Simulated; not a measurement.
Trial inputs on NiAgO2

All trials start from this input:

```yaml
crystal:
  lattice:
    - [1.4695002897, 0.8484163879, 6.12333]
    - [-1.4695002897, 0.8484163879, 6.12333]
    - [0.0, -1.6968327757, 6.12333]
  atoms:
    - { symbol: Ni, position: [0.5, 0.5, 0.5], spin: 2.0 }
    - { symbol: Ag, position: [0.0, 0.0, 0.0] }
    - { symbol: O, position: [0.1155, 0.1155, 0.1155] }
    - { symbol: O, position: [0.8845, 0.8845, 0.8845] }
basis:
  ecutwfc: 420
kpoints:
  mp_grid: { grid: [6, 6, 6] }
hamiltonian:
  xc: pbe
scf:
  occupations: { method: gaussian, width: 0.1 }
  lower_state_search: "off"
output:
  forces: true
  stress: true
  eigenvalues: true
  populations: true
magnetization:
  spin_polarized: true
```

Command:

```bash
dft run input.yaml --threads 1 --pin off --max-ram 1331MiB --backend cpu --events-out ev --progress --plain --runs-dir out
```

The run converges in 13 SCF iterations on 32 irreducible k-points: pressure 4.29 GPa, largest force 0.455 eV/Å, no gap, cell moment 0.88 μB.

The inputs are trials, many of them unsound on purpose. Their numbers show the effect of the settings and aren't properties of the material. Each trial's input is given as a difference from the reference's; energies are extrapolated to zero smearing where there is one, and pressure is positive in compression. Charged cells sit in a uniform background, and their pressures hang on that convention.

Trial 1 (volume scaled):

```diff
 crystal:
   lattice:
-    - [1.4695002897, 0.8484163879, 6.12333]
-    - [-1.4695002897, 0.8484163879, 6.12333]
-    - [0.0, -1.6968327757, 6.12333]
+    - [1.3207335686, 0.7625258813, 5.5034269396]
+    - [-1.3207335686, 0.7625258813, 5.5034269396]
+    - [0.0, -1.5250517626, 5.5034269397]
   atoms:
-    - { symbol: Ni, position: [0.5, 0.5, 0.5], spin: 2.0 }
+    - { symbol: Ni, position: [0.5, 0.5, 0.5], spin: 0.73 }
 basis:
-  ecutwfc: 420
+  ecutwfc: "35 Ry"
 kpoints:
-  mp_grid: { grid: [6, 6, 6] }
+  mp_grid: { kspacing: 0.6 }
 hamiltonian:
+  dispersion: d3bjatm
```

What does the program give?

The run converges in 19 SCF iterations on 19 irreducible k-points: pressure 117 GPa, largest force 3.117 eV/Å, no gap, cell moment 0.00 μB. It warns that the starting moments were lost.

Trial 2:

```diff
 crystal:
   atoms:
-    - { symbol: Ni, position: [0.5, 0.5, 0.5], spin: 2.0 }
+    - { symbol: Ni, position: [0.5, 0.5, 0.5] }
+total_charge: -0.5
 basis:
+  ecutrho_ratio: 1
 kpoints:
-  mp_grid: { grid: [6, 6, 6] }
+  mp_grid: { grid: [1, 4, 1], shift: [0.5, 0.5, 0] }
 hamiltonian:
-  xc: pbe
+  xc: pbesol
 scf:
-  occupations: { method: gaussian, width: 0.1 }
-  lower_state_search: "off"
+  occupations: { method: cold, width: 0.011 }
+  max_iter: 92
 output:
-  populations: true
 magnetization:
+  per_species: { Gd: 2.0 }
```

What happens?

The run converges in 36 SCF iterations on 2 irreducible k-points: pressure 21.22 GPa (with the neutralising background of the charged cell), largest force 1.012 eV/Å, cell moment 1.50 μB. It warns that the density cutoff lies under the recommended one; that no starting moments were given; that the state wasn't tested for a lower one; that the mesh lowers the symmetry.

Trial 3 (origin moved):

```diff
 crystal:
   atoms:
-    - { symbol: Ni, position: [0.5, 0.5, 0.5], spin: 2.0 }
-    - { symbol: Ag, position: [0.0, 0.0, 0.0] }
-    - { symbol: O, position: [0.1155, 0.1155, 0.1155] }
-    - { symbol: O, position: [0.8845, 0.8845, 0.8845] }
+    - { symbol: Ni, position: [0.842, 0.722, 1.077] }
+    - { symbol: Ag, position: [0.342, 0.222, 0.577] }
+    - { symbol: O, position: [0.4575, 0.3375, 0.6925] }
+    - { symbol: O, position: [1.2265, 1.1065, 1.4615] }
 scf:
-  lower_state_search: "off"
 output:
-  populations: true
-magnetization:
-  spin_polarized: true
```

How does this run end?

The run converges in 8 SCF iterations on 32 irreducible k-points: energy 14.9 meV per atom above the reference, pressure 3.86 GPa, largest force 0.322 eV/Å, no gap.

Wall times with 4 atoms in the input: PBE single point (2 runs), 5.6 to 14 s each; PBEsol single point, 11 s; PBE+D3(BJ)+ATM single point, 13 s. They ran on one thread (processor not recorded). This isn't a like-for-like benchmark. The program was a development build.
